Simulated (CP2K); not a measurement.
# AlP (F-43m) in CP2K: notebook

One crystal, AlP, is run at these levels: r2SCAN, r2SCAN+D3(BJ), r2SCAN+D4, r2SCAN+rVV10, r2SCAN+D3(BJ)+ATM; tasks: single point.

Everything below comes from runs of CP2K 2026.2. Logs are shortened: lines on timing, memory, paths and dates and some standing lists are left out, and cuts for length are marked.

**Measured values to compare with.**

A printed reference work, data compilation reports, for a bulk crystal of AlP at 4.2 K: band gap 2.505 eV (indirect).

The runs below are set against these values where they give the same quantity.

### 1 The crystal as given

It takes space group F-43m (No. 216, cubic). The conventional cell has a = 5.451 Å, b = 5.451 Å, c = 5.451 Å, α = 90.00°, β = 90.00°, γ = 90.00°. P (site symmetry -43m) has 4 Al at 2.36 Å as nearest neighbours. Al (site symmetry -43m) has 4 P at 2.36 Å as nearest neighbours.

### 2 Single point, r2SCAN

Contents of alp_scf.inp:

```
&GLOBAL
  PROJECT alp_scf
  RUN_TYPE ENERGY_FORCE
  PRINT_LEVEL LOW
&END GLOBAL
&FORCE_EVAL
  METHOD QS
  STRESS_TENSOR ANALYTICAL
  &DFT
    BASIS_SET_FILE_NAME BASIS_MOLOPT_UZH
    POTENTIAL_FILE_NAME POTENTIAL_UZH
    &MGRID
      CUTOFF 675
      REL_CUTOFF 60
      NGRIDS 5
    &END MGRID
    &QS
      METHOD GPW
      EPS_DEFAULT 1.0E-10
    &END QS
    &KPOINTS
      SCHEME MONKHORST-PACK 8 8 8
      GAMMA_CENTERED T
      SYMMETRY T
      SYMMETRY_BACKEND SPGLIB
    &END KPOINTS
    &SCF
      SCF_GUESS ATOMIC
      EPS_SCF 1.0E-6
      MAX_SCF 100
      ADDED_MOS 10
      CHOLESKY OFF
      EPS_EIGVAL 1.0E-7
      &DIAGONALIZATION ON
        ALGORITHM STANDARD
      &END DIAGONALIZATION
      &MIXING ON
        METHOD BROYDEN_MIXING
        ALPHA 0.4
        BETA 1.5
        NBUFFER 8
      &END MIXING
      &SMEAR ON
        METHOD FERMI_DIRAC
        ELECTRONIC_TEMPERATURE [K] 580.226
      &END SMEAR
    &END SCF
    &XC
      &XC_FUNCTIONAL
        &MGGA_X_R2SCAN
        &END MGGA_X_R2SCAN
        &MGGA_C_R2SCAN
        &END MGGA_C_R2SCAN
      &END XC_FUNCTIONAL
    &END XC
    &PRINT
      &KPOINTS ON
      &END KPOINTS
      &MULLIKEN ON
      &END MULLIKEN
      &MO ON
        ENERGIES T
        OCCUPATION_NUMBERS T
        &EACH
          QS_SCF 0
        &END EACH
        ADD_LAST NUMERIC
      &END MO
      &E_DENSITY_CUBE ON
        STRIDE 2
      &END E_DENSITY_CUBE
      &V_HARTREE_CUBE ON
        STRIDE 2
      &END V_HARTREE_CUBE
      &ELF_CUBE ON
        STRIDE 2
      &END ELF_CUBE
    &END PRINT
  &END DFT
  &SUBSYS
    &CELL
      ABC 3.8544390642 3.8544390643 3.8544390643
      ALPHA_BETA_GAMMA 60.0000000001 60.0000000007 60.0000000005
      PERIODIC XYZ
    &END CELL
    &COORD
      SCALED
      P   0.7500000000 0.7500000000 0.7500000000
      Al  0.0000000000 0.0000000000 0.0000000000
    &END COORD
    &KIND P
      BASIS_SET TZVP-MOLOPT-SCAN-GTH-q5
      POTENTIAL GTH-SCAN-q5
    &END KIND
    &KIND Al
      BASIS_SET TZVP-MOLOPT-SCAN-GTH-q3
      POTENTIAL GTH-SCAN-q3
    &END KIND
    &PRINT
      &ATOMIC_COORDINATES ON
      &END ATOMIC_COORDINATES
      &CELL ON
      &END CELL
    &END PRINT
  &END SUBSYS
  &PRINT
    &FORCES ON
    &END FORCES
    &STRESS_TENSOR ON
    &END STRESS_TENSOR
  &END PRINT
&END FORCE_EVAL
```

Potentials or basis: POTENTIAL_UZH P GTH-SCAN-q5, Al GTH-SCAN-q3; TZVP-MOLOPT-SCAN-GTH basis.

Run with:

```
$ OMP_NUM_THREADS=1 cp2k.psmp -i alp_scf.inp -o alp_scf.out
```

alp_scf.out:

```text

 CP2K| version string:                                       CP2K version 2026.2
 CP2K| Input file name                                               alp_scf.inp

 GLOBAL| Force Environment number                                              1
 GLOBAL| Basis set file name                                    BASIS_MOLOPT_UZH
 GLOBAL| Potential file name                                       POTENTIAL_UZH
 GLOBAL| MM Potential file name                                     MM_POTENTIAL
 GLOBAL| Coordinate file name                                      __STD_INPUT__
 GLOBAL| Method name                                                        CP2K
 GLOBAL| Project name                                                    alp_scf
 GLOBAL| Run type                                                   ENERGY_FORCE
 GLOBAL| FFT library                                                       FFTW3
[... 8 lines left out ...]
 GLOBAL| CPU model name                                                  UNKNOWN

 CELL| Volume [angstrom^3]:                                            40.491937
 CELL| Vector a [angstrom]:       3.854     0.000     0.000   |a| =     3.854439
 CELL| Vector b [angstrom]:       1.927     3.338     0.000   |b| =     3.854439
 CELL| Vector c [angstrom]:       1.927     1.113     3.147   |c| =     3.854439
 CELL| Angle (b,c), alpha [degree]:                                    60.000000
 CELL| Angle (a,c), beta  [degree]:                                    60.000000
 CELL| Angle (a,b), gamma [degree]:                                    60.000000
 CELL| Numerically orthorhombic:                                              NO
 CELL| Periodicity                                                           XYZ

 CELL_REF| Volume [angstrom^3]:                                        40.491937
 CELL_REF| Vector a [angstrom     3.854     0.000     0.000   |a| =     3.854439
 CELL_REF| Vector b [angstrom     1.927     3.338     0.000   |b| =     3.854439
 CELL_REF| Vector c [angstrom     1.927     1.113     3.147   |c| =     3.854439
 CELL_REF| Angle (b,c), alpha [degree]:                                60.000000
 CELL_REF| Angle (a,c), beta  [degree]:                                60.000000
 CELL_REF| Angle (a,b), gamma [degree]:                                60.000000
 CELL_REF| Numerically orthorhombic:                                          NO
 CELL_REF| Periodicity                                                       XYZ
[... 9 lines left out ...]
 TOTAL NUMBERS AND MAXIMUM NUMBERS

  Total number of            - Atomic kinds:                                   2
                             - Atoms:                                          2
                             - Shell sets:                                     2
                             - Shells:                                        14
                             - Primitive Cartesian functions:                  8
                             - Cartesian basis functions:                     36
                             - Spherical basis functions:                     34

  Maximum angular momentum of- Orbital basis functions:                        2
                             - Local part of the GTH pseudopotential:          0
                             - Non-local part of the GTH pseudopotential:      2

 MODULE QUICKSTEP: ATOMIC COORDINATES IN ANGSTROM

   Atom Kind Element         X             Y             Z       Z(eff)     Mass
      1    1 P    15      5.781659      3.338042      2.360352   5.0000  30.9738
      2    2 Al   13      0.000000      0.000000      0.000000   3.0000  26.9815

 SCF PARAMETERS         Density guess:                                    ATOMIC
[... 9 lines left out ...]
                        --------------------------------------------------------
                        level_shift [a.u.]:                             0.000000
                        added MOs                                        10    0
                        --------------------------------------------------------
                        Mixing method:                            BROYDEN_MIXING
                                                charge density mixing in g-space
                        --------------------------------------------------------
                        Smear method:                                FERMI_DIRAC
                        Electronic temperature [K]:                        580.2
                        Electronic temperature [a.u.]:                  1.84E-03
                        Accuracy threshold:                             1.00E-10
                        --------------------------------------------------------
                        No outer SCF

 *******************************************************************************
                                    Kpoints
[... 38 lines left out ...]
 BRILLOUIN|    28           0.00781        0.00000        0.00000        0.50000
 BRILLOUIN|    29           0.00586        0.00000        0.50000        0.50000
 *******************************************************************************

 Extrapolation method: initial_guess

 Number of electrons:                                                          8
 Number of occupied orbitals:                                                  4
 Number of molecular orbitals:                                                14

 Number of orbital functions:                                                 34
 Number of independent orbital functions:                                     34

 SCF WAVEFUNCTION OPTIMIZATION

  Step     Update method      Time    Convergence         Total energy    Change
  ------------------------------------------------------------------------------
     1 NoMix/Diag. 0.40E+00    2.1     1.55554221        -8.8120474429 -8.81E+00
     2 Broy./Diag. 0.40E+00    2.7     0.02992300        -8.4830690559  3.29E-01
     3 Broy./Diag. 0.40E+00    2.7     0.07412092        -8.5543569491 -7.13E-02
     4 Broy./Diag. 0.40E+00    2.7     0.01910710        -8.7040519011 -1.50E-01
     5 Broy./Diag. 0.40E+00    2.7     0.00984705        -8.7038244861  2.27E-04
     6 Broy./Diag. 0.40E+00    2.7     0.00738373        -8.7102047945 -6.38E-03
     7 Broy./Diag. 0.40E+00    2.7     0.00276833        -8.7119401256 -1.74E-03
     8 Broy./Diag. 0.40E+00    2.7     0.00048251        -8.7147156179 -2.78E-03
     9 Broy./Diag. 0.40E+00    2.7     0.00025619        -8.7160877696 -1.37E-03
    10 Broy./Diag. 0.40E+00    2.7     0.00016461        -8.7159029218  1.85E-04
    11 Broy./Diag. 0.40E+00    2.7     0.00003119        -8.7158861321  1.68E-05
    12 Broy./Diag. 0.40E+00    2.7     0.00000647        -8.7158997849 -1.37E-05
    13 Broy./Diag. 0.40E+00    2.7     0.00000084        -8.7159050473 -5.26E-06

  *** SCF run converged in    13 steps ***

  Electronic density on regular grids:         -8.0000000000        0.0000000000
  Core density on regular grids:                7.9999999985       -0.0000000015
  Total charge density on r-space grids:       -0.0000000015
  Total charge density g-space grids:          -0.0000000015

  Overlap energy of the core charge distribution:               0.00000000001164
  Self energy of the core charge distribution:                -21.96894310754936
  Core Hamiltonian energy:                                      4.74585352577268
  Hartree energy:                                              11.02153288102967
  Exchange-correlation energy:                                 -2.51434834655415
  Electronic entropic energy:                                  -0.00000000000190
  Fermi energy:                                                 0.18178715972480

  Total energy:                                                -8.71590504729142
  Total energy (extrapolated to T->0):                         -8.71590504729046

 MO| EIGENVALUES AND OCCUPATION NUMBERS FOR K POINT 1
 MO|
 MO|  Index      Eigenvalue [a.u.]        Eigenvalue [eV]             Occupation
 MO|      1              -0.248908              -6.773123               2.000000
 MO|      2              -0.040461              -1.101003               2.000000
 MO|      3               0.117023               3.184345               2.000000
 MO|      4               0.117023               3.184345               2.000000
 MO|      5               0.271865               7.397829               0.000000
 MO|      6               0.352103               9.581199               0.000000
 MO|      7               0.352103               9.581206               0.000000
 MO|      8               0.499593              13.594624               0.000000
 MO|      9               0.601122              16.357358               0.000000
 MO|     10               0.601122              16.357361               0.000000
 MO|     11               0.692858              18.853621               0.000000
 MO|     12               0.811308              22.076825               0.000000
 MO|     13               0.811309              22.076829               0.000000
[... 261 lines left out ...]
 MO|      4               0.093429               2.542340               2.000000
 MO|      5               0.310857               8.458847               0.000000
 MO|      6               0.348597               9.485803               0.000000
 MO|      7               0.404187              10.998478               0.000000
 MO|      8               0.440596              11.989227               0.000000
 MO|      9               0.570303              15.518727               0.000000
 MO|     10               0.638367              17.370862               0.000000
 MO|     11               0.733970              19.972333               0.000000
 MO|     12               0.787657              21.433226               0.000000
 MO|     13               0.872188              23.733437               0.000000
 MO|     14               0.911914              24.814443               0.000000
 MO| Sum:                                                               8.000000
 MO| E(Fermi):            0.181787 a.u.          4.946680 eV
 MO| Band gap:            0.217428 a.u.          5.916507 eV

 [... the levels of further k-points ...]

 The electron density is written in Cube    file format to the file:

 alp_scf-ELECTRON_DENSITY-1_0.cube

 !-----------------------------------------------------------------------------!
                     Mulliken Population Analysis

 #  Atom  Element  Kind  Atomic population                           Net charge
       1     P        1          5.700772                             -0.700772
       2     Al       2          2.299228                              0.700772
 # Total charge                              8.000000                 -0.000000

 !-----------------------------------------------------------------------------!

               ----- ELF is computed on the real space grid -----

 ELF is written in Cube    file format to the file:

 alp_scf-ELF_S1-1_0.cube

 ENERGY| Total FORCE_EVAL ( QS ) energy [hartree]             -8.715896983455822

 FORCES| Atomic forces [hartree/bohr]
 FORCES|   Atom     x               y               z               |f|
 FORCES|      1  1.03599178E-09  1.12828630E-08  2.80366959E-08   3.02395865E-08
 FORCES|      2 -1.14864920E-09 -1.13469752E-08 -2.80597304E-08   3.02889701E-08
 FORCES| Sum    -1.12657422E-10 -6.41122431E-11 -2.30345387E-11
 FORCES| Total atomic force                                       1.31653577E-10

 STRESS| Analytical stress tensor [bar]
 STRESS|                        x                   y                   z
 STRESS|      x        6.57367246115E+03   3.54984410468E-03   3.27602799133E-03
 STRESS|      y        3.54984410468E-03   6.57356495109E+03  -1.32546824044E-01
 STRESS|      z        3.27602799133E-03  -1.32546824044E-01   6.57390455596E+03
 STRESS| 1/3 Trace                                             6.57371398940E+03
 STRESS| Determinant                                           2.84074606555E+11

 STRESS| Eigenvectors and eigenvalues of the analytical stress tensor [bar]
 STRESS|                        1                   2                   3
 STRESS| Eigenvalues   6.57351921574E+03   6.57367257520E+03   6.57395017726E+03
 STRESS|      x          -0.028849212823      0.999559288638      0.006996528888
 STRESS|      y           0.945152551202      0.029555828451     -0.325289268132
 STRESS|      z           0.325352697663      0.002771552197      0.945588674119
```

It took 46 s on 1 thread of Arm Neoverse V2, shared host; peak memory 0.34 GiB.

Results:

```yaml
Free_energy: -237.1716 eV
Pressure: 0.7 GPa
Band_gap_on_the_k_mesh: 2.02 eV, indirect (least direct gap 3.94 eV)
Mulliken_charges: P -0.70; Al +0.70 e
```

Caveat: Mulliken charges move with the basis; the basis of atomic orbitals isn't converged, which shifts pressures, moduli and gaps.

[end of part 1 of 2]
